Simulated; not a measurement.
Input and command of a calculation (plane waves; scalar-relativistic PAW potentials unless the input names others):

```yaml
crystal:
  lattice:
    - [0.0, 2.6562539604, 2.6562539604]
    - [2.6562539604, 0.0, 2.6562539604]
    - [2.6562539604, 2.6562539604, 0.0]
  atoms:
    - { symbol: Co, position: [0.0, 0.0, 0.0] }
    - { symbol: Si, position: [0.2255475545, 0.2255475545, 0.2255475545] }
    - { symbol: Si, position: [0.7744524455, 0.7744524455, 0.7744524455] }
basis:
  ecutwfc: 420
kpoints:
  mp_grid: { grid: [16, 16, 16] }
hamiltonian:
  xc: pbesol
scf:
  occupations: { method: gaussian, width: 0.15 }
  convergence: { dr2_threshold: 1.0e-14 }
  max_iter: 80
output:
  forces: true
  eigenvalues: true
  stress: true
```

```bash
dft run input.yaml --threads 2 --pin off --max-ram 5120MiB --backend cpu --events-out ev --progress --plain --runs-dir out
```

Abridged log:
```
Pseudopotentials: kind: paw
Pseudopotential: Co, paw, valence charge 17, recommended cutoff 420 eV (normal)
Pseudopotential: Si, paw, valence charge 4, recommended cutoff 420 eV (normal)
Functional definition: PBEsol
Crystal: 3 atoms, lattice volume = 37.483 Å³
Basis set: ecut = 420 eV, 725 PW (Γ), exchange–correlation on 54×54×54 points (8 copies of the dense FFT grid, shifted against one another)
Bands: 17, of which v1, the nominal top of the filled ones, is band 13 counted from 1 (12 counted from 0)
Symmetry: 12 space group operations
Space group: R-3m (ITA 166), of the structure as read, at distance tolerance 3.3e-5 Å
k-points: 417 of 4096
Initial density: superposition of atomic densities (neutral atoms: chi_scale 0, normalization atom), corrected by the library's trained network
Initial wavefunctions: pseudopotential atomic-orbital guess
Functional: x = pbesol(κ = 0.804, μ = 0.12345679), c = pbesol(β = 0.046)
SCF iter   1: F=—  HF=-6337.014228 eV  |F-HF|=—  |Δ(HF+E_count)|=         —  Δρ=1.57e-2  dr2=5.78e-2  ethr=1.77e-3  ⟨swp⟩=5.0  Hψ=37025  notcnv=0
SCF iter   2: F=—  HF=-6337.007747 eV  |F-HF|=—  |Δ(HF+E_count)|=   6.48e-3  Δρ=5.03e-3  dr2=7.63e-3  ethr=2.31e-4  ⟨swp⟩=1.4  Hψ=10599  notcnv=0
SCF iter   3: F=—  HF=-6337.006943 eV  |F-HF|=—  |Δ(HF+E_count)|=   8.04e-4  Δρ=9.93e-4  dr2=6.03e-4  ethr=3.05e-5  ⟨swp⟩=1.1  Hψ=7105  notcnv=0
SCF iter   4: F=—  HF=-6337.006923 eV  |F-HF|=—  |Δ(HF+E_count)|=   2.02e-5  Δρ=3.51e-4  dr2=7.29e-5  ethr=2.41e-6  ⟨swp⟩=2.8  Hψ=10819  notcnv=0
SCF iter   5: F=—  HF=-6337.006925 eV  |F-HF|=—  |Δ(HF+E_count)|=   2.26e-6  Δρ=6.23e-5  dr2=1.48e-6  ethr=2.92e-7  ⟨swp⟩=2.3  Hψ=9065  notcnv=0
SCF iter   6: F=—  HF=-6337.006929 eV  |F-HF|=—  |Δ(HF+E_count)|=   3.47e-6  Δρ=9.67e-5  dr2=2.23e-6  ethr=5.93e-9  ⟨swp⟩=2.0  Hψ=12198  notcnv=0
SCF iter   7: F=—  HF=-6337.006928 eV  |F-HF|=—  |Δ(HF+E_count)|=   1.44e-7  Δρ=1.30e-5  dr2=2.12e-8  ethr=5.93e-9  ⟨swp⟩=2.3  Hψ=9158  notcnv=0
SCF iter   8: F=—  HF=-6337.006928 eV  |F-HF|=—  |Δ(HF+E_count)|=   3.22e-9  Δρ=6.39e-6  dr2=9.70e-9  ethr=8.48e-11  ⟨swp⟩=2.1  Hψ=11922  notcnv=0
SCF iter   9: F=—  HF=-6337.006928 eV  |F-HF|=—  |Δ(HF+E_count)|=  5.56e-10  Δρ=4.43e-7  dr2=5.83e-11  ethr=3.88e-11  ⟨swp⟩=1.1  Hψ=7133  notcnv=0
SCF iter  10: F=—  HF=-6337.006928 eV  |F-HF|=—  |Δ(HF+E_count)|=  2.82e-11  Δρ=6.97e-8  dr2=1.12e-12  ethr=2.33e-13 (applied; sched 1.00e-12)  ⟨swp⟩=2.1  Hψ=10454  notcnv=0  defer=90
SCF iter  11: F=—  HF=-6337.006928 eV  |F-HF|=—  |Δ(HF+E_count)|=  9.09e-13  Δρ=3.95e-8  dr2=3.53e-13  ethr=4.48e-15 (applied; sched 1.00e-12)  ⟨swp⟩=2.1  Hψ=10815  notcnv=0  defer=104
SCF iter  12: F=-6337.006928 eV  HF=-6337.006928 eV  |F-HF|=0.00e0  |Δ(HF+E_count)|=  1.82e-12  Δρ=2.49e-9  dr2=8.61e-16  ethr=1.00e-12  ⟨swp⟩=3.6  Hψ=25940  notcnv=0
SCF 1 converged in 12 iterations: F = -6337.006928 eV  dr2 = 8.61e-16
SCF converged after 12 iterations
Free energy (F): -6337.006928 eV
Harris-Foulkes:  -6337.006928 eV  (|F-HF|=0.00e0)
Internal energy: -6336.996896 eV  (E = F + TS)
E sigma→0 (E₀):  -6337.001912 eV
Entropy (-TS):   -0.010033 eV (-3.344 meV/atom)
Fermi energy:    13.238112 eV
--- Forces (eV/Å), atoms counted from 1 ---
  atom   1  Co     0.00000000     0.00000000     0.00000000
  atom   2  Si     2.05624682     2.05624682     2.05624682
  atom   3  Si    -2.05624682    -2.05624682    -2.05624682
--- Stress (GPa, compression-positive) ---
        9.625031      13.781170      13.781170
       13.781170       9.625031      13.781170
       13.781170      13.781170       9.625031
  P = ⅓ Tr σ = 9.6250 GPa (96.250 kbar)
```

One setting here is needlessly strict: a threshold far tighter than needed (scf.convergence.dr2_threshold: not typed → 1e-14). It leaves the result as it was and can only cost iterations: the run converged in 12 SCF iterations (reference: 7) with an energy at zero smearing within 0.01 meV/atom of the reference's, pressure 9.63 GPa, largest force 3.562 eV/Å, no gap on the mesh. A reference run from the same start on usual settings converged with pressure 9.63 GPa, largest force 3.562 eV/Å, no gap on the mesh.

The run took 4.7 s on 2 threads of Intel(R) Xeon(R) 6975P-C (Granite Rapids), with other jobs on the host, peak memory 0.52 GiB.